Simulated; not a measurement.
**Cu: the effect of functional**

Cu:

```
Cu
1.0
    -1.43311    1.43311    1.36685
     1.43311   -1.43311    1.36685
     1.43311    1.43311   -1.36685
Cu
1
Cartesian
  0.0000 0.0000 0.0000
```

This isn't the form of Cu at room conditions, which is fcc.

The cell isn't the ideal one: volume scaled by 0.98.

Alike in all runs:

```yaml
Program: an electronic-structure code
Task: single point
Potentials_or_basis: all-electron LAPW, scalar-relativistic
Cutoff: 327 eV (chosen from the basis error)
Basis_error_allowed: 0.001 eV/atom
k_mesh: 13 × 13 × 13
Occupations: fermi-dirac, width 0.05 eV
Spin: no spin polarisation
```

```tsv
functional	pressure (GPa)
LDA	?
PBEsol	2.0
r2SCAN	3.6
```

Q: What does the run with functional LDA give?

A: Pressure -4.7 GPa.

Wall-clock times: LDA single point, 12 s; PBEsol single point, 13 s; r2SCAN single point, 14 s. They ran on one thread of Arm Neoverse V1. This isn't a like-for-like benchmark. The hosts were shared, and the program was a development build.
